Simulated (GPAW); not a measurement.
Runs of GPAW 26.7.0 on SiRu. The structure is cubic, space group Pm-3m (No. 221). Conventional cell: a = 2.916 Å, b = 2.916 Å, c = 2.916 Å, α = 90.00°, β = 90.00°, γ = 90.00°. Ru (site symmetry m-3m) has 8 Si at 2.53 Å as nearest neighbours. Si (site symmetry m-3m) has 8 Ru at 2.53 Å as nearest neighbours. The cell comes from a database or a generator and needn't be the stable form of this composition.

```csv
task,level,potentials or basis,U,cell,k mesh,cutoff (eV),smearing,hybrids on these orbitals,symmetry,optimizer,fmax,max steps,mesh quality,gap on the mesh (eV),pressure (GPa),relaxed volume (Å³/atom)
electron localisation function,PBEsol+D4+U,"PAW data sets generated in the run's folder for this functional, pw",Ru d U = 1 eV,as given,9 × 9 × 9,600,fermi-dirac 0.02 eV,-,-,-,-,-,not flagged,none,-5.7,-
one-shot levels on a semilocal density,LDA,"the program's PAW data sets (release 1.2.1) made for this functional, pw",-,as given,4 × 4 × 4,500,fermi-dirac 0.05 eV,"["HSE06", "YS-PBE0", "PBE0"]",point_group=False,-,-,-,coarse,none,-3.1,-
relaxation of cell and atoms,PBEsol+D3(BJ),"PAW data sets generated in the run's folder for this functional, pw",-,relaxed,9 × 9 × 9,600,fermi-dirac 0.05 eV,-,-,BFGS,0.02 eV/Å,60,not flagged,none,0.1,(a)
relaxation of cell and atoms,PBEsol+D4,"PAW data sets generated in the run's folder for this functional, pw",-,relaxed,9 × 9 × 9,600,fermi-dirac 0.05 eV,-,-,BFGS,0.02 eV/Å,60,not flagged,none,0.0,12.22
relaxation of cell and atoms,PBEsol+D3(BJ)+ATM,"PAW data sets generated in the run's folder for this functional, pw",-,relaxed,9 × 9 × 9,600,fermi-dirac 0.05 eV,-,-,BFGS,0.02 eV/Å,60,not flagged,none,0.1,(b)
band structure,LDA,"the program's PAW data sets (release 1.2.1) made for this functional, pw",-,as given,9 × 9 × 9,600,fermi-dirac 0.05 eV,-,-,-,-,-,not flagged,-,-5.3,-
energy-loss spectrum,LDA+U,"the program's PAW data sets (release 1.2.1) made for this functional, pw",Ru d U = 5 eV,as given,7 × 7 × 7,450,fermi-dirac 0.05 eV,-,-,-,-,-,not flagged,none,-,-
```

Alike in all rows: no spin polarisation.

Problem. Fill in the values left out.

Solution. (a) 12.08; (b) 12.15.

Caveats: some runs use coarse meshes; pairwise dispersion overbinds metals, which lowers pressure and volume (some runs); the real-space grid changes only in steps as the cell moves (some runs); U without spin polarisation on a metal has little footing (some runs); the U is typed as a test and isn't derived for this compound (some runs); the cutoff is short for stress and forces, so pressures can be off by a GPa or more (some runs); one-shot exact exchange on a metal's smeared states is rough (some runs); the highest transitions drop out of the frequency grid (some runs).

A k mesh can miss the band edges, and the runs leave out spin-orbit coupling on Ru.

A gap of «none» marks a metal or a gap under the smearing width.

Not every run made on this cell is shown here.

Run times: 7 timed runs behind this (inputs of 2 atoms) took 19 s to 5.6 min of wall time each (median 47 s), on one thread of various Arm Neoverse and Intel Xeon processors. Among them: PBEsol+D3(BJ) cell relaxation, 42 s; PBEsol+D4 cell relaxation, 47 s; LDA band structure, 57 s. The times give a sense of scale, and aren't a controlled comparison. The hosts were shared with other jobs.
